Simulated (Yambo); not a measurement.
Here is a Yambo 5.3.0 calculation.

File g0w00.in:

```
gw0
dyson
el_el_corr
rim_cut
HF_and_locXC
ppa
em1d
RandQpts= 1000000
RandGvec= 50 RL
EXXRLvcs= 66 Ry
VXCRLvcs= 66 Ry
Chimod= "HARTREE"
% BndsRnXp
 1 | 113 |
%
NGsBlkXp= 12 Ry
% LongDrXp
 1 | 1 | 1 |
%
PPAPntXp= 27.21138 eV
% GbndRnge
 1 | 113 |
%
GTermKind= "BG"
DysSolver= "n"
ExtendOut
% QPkrange
 1 | 1 | 12 | 16 |
 8 | 8 | 12 | 16 |
%
```

File scf.in:

```
&CONTROL
  calculation = 'scf'
  prefix = 'pwscf'
  outdir = './tmp'
  pseudo_dir = './pseudo'
/
&SYSTEM
  ibrav = 0
  nat = 2
  ntyp = 2
  ecutwfc = 66
  nbnd = 20
  occupations = 'smearing'
  smearing = 'fd'
  degauss = 0.00367493
  force_symmorphic = .true.
/
&ELECTRONS
  conv_thr = 4d-10
  electron_maxstep = 120
  mixing_beta = 0.5
/
ATOMIC_SPECIES
Hg   200.5920 Hg.upf
S     32.0600 S.upf
CELL_PARAMETERS angstrom
   0.0000000000    2.9258500000    2.9258500000
   2.9258500000    0.0000000000    2.9258500000
   2.9258500000    2.9258500000    0.0000000000
ATOMIC_POSITIONS crystal
Hg     0.0000000000    0.0000000000    0.0000000000
S      0.7500000000    0.7500000000    0.7500000000
K_POINTS automatic
8 8 8 0 0 0
```

File nscf.in:

```
&CONTROL
  calculation = 'nscf'
  prefix = 'pwscf'
  outdir = './tmp'
  pseudo_dir = './pseudo'
/
&SYSTEM
  ibrav = 0
  nat = 2
  ntyp = 2
  ecutwfc = 66
  nbnd = 113
  occupations = 'smearing'
  smearing = 'fd'
  degauss = 0.00367493
  force_symmorphic = .true.
/
&ELECTRONS
  conv_thr = 1d-08
  diago_full_acc = .true.
  diago_thr_init = 1d-06
/
ATOMIC_SPECIES
Hg   200.5920 Hg.upf
S     32.0600 S.upf
CELL_PARAMETERS angstrom
   0.0000000000    2.9258500000    2.9258500000
   2.9258500000    0.0000000000    2.9258500000
   2.9258500000    2.9258500000    0.0000000000
ATOMIC_POSITIONS crystal
Hg     0.0000000000    0.0000000000    0.0000000000
S      0.7500000000    0.7500000000    0.7500000000
K_POINTS automatic
4 4 4 0 0 0
```

Potentials or basis: PseudoDojo 0.4.1 SR PBEsol standard.

Run with:

```sh
$ OMP_NUM_THREADS=1 pw.x -in scf.in > scf.out
$ OMP_NUM_THREADS=1 pw.x -in nscf.in > nscf.out
$ cd tmp/pwscf.save; p2y; mv SAVE ../..; cd ../..
$ OMP_NUM_THREADS=1 yambo
$ OMP_NUM_THREADS=1 yambo -F g0w00.in -J g0w00 -C g0w00_out
```

Problem. Estimate the band gap on the k mesh, mean-field level.

Solution. None (metal or under the smearing width).

Quasiparticle terms (eV):
| k point | band | Kohn-Sham level | Vxc | Σx | Σc | Z | result |
| --- | --- | --- | --- | --- | --- | --- | --- |
| (0.000, 0.000, 0.000) | 12 | -0.02 | -16.00 | -17.81 | 1.30 | 0.74 | -0.39 |
| (0.000, 0.000, 0.000) | 13 | -0.02 | -16.00 | -17.81 | 1.30 | 0.74 | -0.39 |
| (0.000, 0.000, 0.000) | 14 | -0.02 | -16.00 | -17.81 | 1.30 | 0.74 | -0.39 |
| (0.000, 0.000, 0.000) | 15 | 5.88 | -11.06 | -6.34 | -4.88 | 0.78 | 5.76 |
| (0.000, 0.000, 0.000) | 16 | 5.88 | -11.06 | -6.34 | -4.88 | 0.78 | 5.76 |
| (0.250, -0.500, -0.250) | 12 | -2.89 | -12.20 | -15.52 | 2.86 | 0.65 | -3.19 |
| (0.250, -0.500, -0.250) | 13 | -2.38 | -14.63 | -18.15 | 2.97 | 0.70 | -2.76 |
| (0.250, -0.500, -0.250) | 14 | 3.76 | -13.85 | -9.15 | -4.76 | 0.75 | 3.72 |
| (0.250, -0.500, -0.250) | 15 | 5.16 | -10.87 | -6.63 | -4.67 | 0.75 | 4.83 |
| (0.250, -0.500, -0.250) | 16 | 6.61 | -10.45 | -5.46 | -5.18 | 0.78 | 6.46 |

Caveat: the k mesh is coarse (spacing up to 0.46 Å⁻¹), so the values aren't converged; the plasmon-pole model is rough for a metal; the ground state has no gap, which makes the many-body step unreliable; this version prints the column dSc/dw multiplied by 27.2; the terminator is approximate in this version, by hundredths of an eV. Spin-orbit coupling is left out, which matters for the levels of Hg.

Timing: the Yambo run behind this (2 atoms in its input) needed 10 min on one thread of Arm Neoverse V1. The host was shared, so the time is rough. The ground-state run before it isn't counted.
